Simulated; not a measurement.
Run, ScCuO2

input.yaml

```yaml
crystal:
  lattice:
    - [3.23184745, 0.0, 0.0]
    - [-1.61592372, 2.79886359, 0.0]
    - [0.0, 0.0, 11.40939932]
  atoms:
    - { symbol: Cu, position: [0.3333, 0.6667, 0.25], spin: 1.0 }
    - { symbol: Cu, position: [0.6666, 0.3333, 0.75], spin: 1.0 }
    - { symbol: Sc, position: [0.0, 0.0, 0.0] }
    - { symbol: Sc, position: [0.0, 0.0, 0.5] }
    - { symbol: O, position: [0.3333, 0.6667, 0.08984] }
    - { symbol: O, position: [0.6666, 0.3333, 0.58984] }
    - { symbol: O, position: [0.3333, 0.6667, 0.41016] }
    - { symbol: O, position: [0.6667, 0.3334, 0.91016] }
kpoints:
  mp_grid: { grid: [8, 8, 2], shift: [0, 0, 0] }
  band_path:
    path:
      - [0.0, 0.0, 0.0]
      - [0.49999989, 1.4e-07, 0.0]
      - [0.33333326, 0.33333355, 0.0]
      - [0.0, 0.0, 0.0]
      - [0.0, 0.0, 0.5]
      - [0.49999989, 1.4e-07, 0.5]
      - [0.33333326, 0.33333355, 0.5]
      - [0.0, 0.0, 0.5]
      - [0.49999989, 1.4e-07, 0.5]
      - [0.49999989, 1.4e-07, 0.0]
      - [0.33333326, 0.33333355, 0.5]
    npoints: 6
magnetization:
  spin_polarized: true
scf:
  occupations: { method: gaussian, width: 0.0146 }
  lower_state_search: "off"
  max_iter: 200
hamiltonian:
  pseudopotentials: { kind: paw }
  xc: r2scan
  hubbard:
    projectors: atomic
    sites: [{ species: Cu, l: d, u: 6.65, j: 0.66 }]
basis:
  ecutwfc: 500
  fft_grid_basis: typed
output:
  forces: true
  stress: true
  eigenvalues: true
  bader: true
  populations: true
  elf: true
  write_potential: true
  volumetric_format: npy
  dos:
    e_range: [-12, 8]
    de: 0.05
    projected: { site_lists: { Cu: [Cu], O: [O], Sc: [Sc] } }
checkpoint:
  read: saved_state
```

The run starts from an earlier solution of this cell. The state carries no moments; the state need not be the lowest.

Parts of the output:

```
Pseudopotentials: kind: paw
Pseudopotential: Cu, paw, valence charge 19, recommended cutoff 500 eV (meta_gga), Cu.paw
Pseudopotential: Sc, paw, valence charge 11, recommended cutoff 500 eV (meta_gga), Sc.paw
Pseudopotential: O, paw, valence charge 6, recommended cutoff 500 eV (meta_gga), O.paw
Functional definition: r2SCAN
  exchange = r2scan_x(k0 = k0, k1 = k1, a1 = a1)
  correlation = r2scan_c
Crystal: 8 atoms, lattice volume = 103.204 Å³
Basis set: ecut = 500 eV, 2591 PW (Γ), exchange–correlation on 96×96×360 points (64 copies of the dense FFT grid, shifted against one another)
Bands: 52, of which v1, the nominal top of the filled ones, is band 42 counted from 1 (41 counted from 0)
Symmetry: 1 space group operations
Space group: P1 (ITA 1), of the structure as read, at distance tolerance 4.7e-5 Å
Magnetic group: BNS 1.1 (UNI 1), of the structure as read, at distance tolerance 4.7e-5 Å
k-points: 68 of 128 (time reversal used)
Initial density: read from a saved state, or passed on in memory by an earlier SCF of this step, an earlier step, the calling program or the single point that the run made first
Starting moments: Σ|m| = 2 μB on 2 of 8 sites; this step starts from the density that it was given
Functional: x = r2scan, c = r2scan; τ floored in thin density (d = 2e-4 eV/Å³)
SCF iter   1: F=-19827.2069 eV  Δρ=7.80e-3  dr2=3.48e-3  dr2_τ=1.29e-3  dr2_m=2.32e-2  M=0.000 μB ∫|m|=0.036 μB
SCF iter   2: F=-19827.2188 eV  Δρ=5.59e-3  dr2=1.77e-3  dr2_τ=2.71e-3  dr2_m=1.18e-2  M=0.000 μB ∫|m|=0.024 μB  κ⁻¹=1.0e0(r=1)
SCF iter   3: F=-19827.2224 eV  Δρ=3.46e-3  dr2=4.54e-4  dr2_τ=1.12e-3  dr2_m=5.92e-3  M=0.000 μB ∫|m|=0.017 μB  κ⁻¹=6.8e-1(r=2)
SCF iter   4: F=-19827.2247 eV  Δρ=1.82e-3  dr2=3.29e-5  dr2_τ=4.52e-4  dr2_m=2.98e-3  M=0.000 μB ∫|m|=0.012 μB  defer=3  κ⁻¹=2.6e-2(r=3)
SCF iter   5: F=-19827.2257 eV  Δρ=1.27e-3  dr2=2.11e-5  dr2_τ=2.25e-4  dr2_m=1.51e-3  M=0.000 μB ∫|m|=0.009 μB  defer=4  κ⁻¹=9.6e-4(r=4)
SCF iter   6: F=-19827.2263 eV  Δρ=9.14e-4  dr2=2.30e-5  dr2_τ=1.12e-4  dr2_m=7.63e-4  M=0.000 μB ∫|m|=0.007 μB  defer=4  κ⁻¹=2.0e-5(r=5)
SCF iter   7: F=-19827.2266 eV  Δρ=6.57e-4  dr2=4.80e-5  dr2_τ=5.61e-5  dr2_m=3.87e-4  M=0.000 μB ∫|m|=0.005 μB  defer=4  κ⁻¹=9.3e-6(r=6)
SCF iter   8: F=-19827.2268 eV  Δρ=4.65e-4  dr2=3.25e-6  dr2_τ=2.81e-5  dr2_m=1.96e-4  M=0.000 μB ∫|m|=0.004 μB  defer=4
SCF iter   9: F=-19827.2268 eV  Δρ=3.29e-4  dr2=8.38e-7  dr2_τ=1.40e-5  dr2_m=9.99e-5  M=0.000 μB ∫|m|=0.003 μB  defer=4  κ⁻¹=1.0e0(r=1)
SCF iter  10: F=-19827.2269 eV  Δρ=2.92e-5  dr2=2.25e-7  dr2_τ=2.88e-8  dr2_m=6.57e-7  M=0.000 μB ∫|m|=0.001 μB  defer=4  κ⁻¹=7.3e-3(r=2)
SCF iter  11: F=-19827.2269 eV  Δρ=1.82e-5  dr2=8.74e-8  dr2_τ=6.98e-9  dr2_m=2.61e-7  M=0.000 μB ∫|m|=0.001 μB  κ⁻¹=9.0e-4(r=3)
SCF iter  12: F=-19827.2269 eV  Δρ=8.32e-6  dr2=2.97e-8  dr2_τ=1.42e-9  dr2_m=5.09e-8  M=0.000 μB ∫|m|=0.000 μB  κ⁻¹=1.2e-4(r=4)
SCF iter  13: F=-19827.2269 eV  Δρ=2.13e-6  dr2=4.61e-9  dr2_τ=1.25e-10  dr2_m=2.75e-9  M=0.000 μB ∫|m|=0.000 μB  κ⁻¹=2.8e-5(r=5)
SCF iter  14: F=-19827.2269 eV  Δρ=1.35e-6  dr2=1.42e-9  dr2_τ=7.46e-11  dr2_m=1.36e-9  M=0.000 μB ∫|m|=0.000 μB  κ⁻¹=2.6e-6(r=6)
SCF iter  15: F=-19827.2269 eV  Δρ=3.40e-7  dr2=1.43e-10  dr2_τ=2.97e-12  dr2_m=6.20e-11  M=0.000 μB ∫|m|=0.000 μB
Magnetization: 0.0000 μB (42.0000 up, 42.0000 down)
Absolute magnetization: 0.0000 μB (∫|ρ↑−ρ↓|, with the PAW one-centre terms)
Spin contamination: 0.0000 ħ² per cell (⟨S²⟩ above its minimum at these occupations)
Per-site moments (μB) at R_I (Å): [(7.106e-7, 0.7538), (7.105e-7, 0.7538), (-3.810e-7, 0.8781), (-3.839e-7, 0.8781), (8.628e-7, 0.7538), (8.504e-7, 0.7538), (8.506e-7, 0.7538), (8.628e-7, 0.7538)]
Free energy (F): -19827.2269 eV
Harris-Foulkes:  -19827.2269 eV  (|F-HF|=1.02e-9)
Internal energy: -19827.2269 eV  (E = F + TS)
E sigma→0 (E₀):  -19827.2269 eV
Fermi energy:    9.9597 eV
--- Per-component energies (eV) ---
  E_band       = -1398.2096
  E_kinetic    = 1832.7569
  E_local      = -13319.7700  (includes V_loc(G=0)·N_el)
  E_nonlocal   = 1157.2486
  E_hartree    = 5641.5694
  E_xc         = -662.5210
  E_vxc        = -956.0657  (∫ρ·V_xc dr)
  E_hubbard    = 0.9087  (on-site DFT+U / exact-exchange correction)
  E_vhub       = -57.1200  (the Hubbard potential's part of the band-sum identity)
  E_paw        = -5939.8650  (= ΣΔE_a)
  E_vpaw       = -1401.8526  (= ΣTr[D̂ρ^β])
  E_aug_tail   = 0.0042  (compensation charges beyond the density's cutoff)
  E_vtau       = 63.4491  (kinetic-family band-sum trace: ∫τ·v_τ [+ j·A + Jᵃ·Aᵃ] dr)
  E_ewald      = -8536.3518
  E_core_change = -1.2070  (= ΣΔE_core)
  E_smearing   =  0.0000  (= −TS)
--- Forces (eV/Å), atoms counted from 1 ---
  atom   1  Cu     0.0000     0.0000     0.0000
  atom   2  Cu     0.0002     0.0003     0.0000
  atom   3  Sc    -0.0005     0.0009     0.0000
  atom   4  Sc    -0.0011     0.0000     0.0000
  atom   5  O      0.0009    -0.0001    -0.4480
  atom   6  O      0.0005     0.0006    -0.4480
  atom   7  O      0.0005    -0.0008     0.4480
  atom   8  O     -0.0005    -0.0010     0.4480
--- Stress (GPa, compression-positive) ---
       -2.5183      -0.0006       0.0022
       -0.0006      -2.5190       0.0037
        0.0022       0.0037       1.0651
  P = ⅓ Tr σ = -1.3241 GPa (-13.241 kbar)
--- Löwdin populations: 8 sites ---
  site symbol       q [e]    m [muB]
     0     Cu     18.4205     0.0000
     1     Cu     18.4205     0.0000
     2     Sc      9.7655     0.0000
     3     Sc      9.7655     0.0000
     4      O      6.8424     0.0000
     5      O      6.8424     0.0000
     6      O      6.8424     0.0000
     7      O      6.8424     0.0000
  spilling = 0.0031 (of n_electrons = 84.0000)
--- Bader charges: 8 sites ---
  site symbol  charge [e]  shift [e]    m [muB]
     0     Cu      0.5601     0.0052     0.0000
     1     Cu      0.5601     0.0052     0.0000
     2     Sc      2.1035     0.0006     0.0000
     3     Sc      2.1035     0.0006     0.0000
     4      O     -1.3318     0.0029     0.0000
     5      O     -1.3318     0.0029     0.0000
     6      O     -1.3318     0.0029     0.0000
     7      O     -1.3318     0.0029     0.0000
```

Total energies depend on the potentials used, so only differences within one code and one set of settings carry meaning.

Origin: a database entry at a rescaled volume.

Run time: the run behind this (8 atoms in its input) took 4.2 min of wall time on one thread (processor not recorded). The program was a development build.
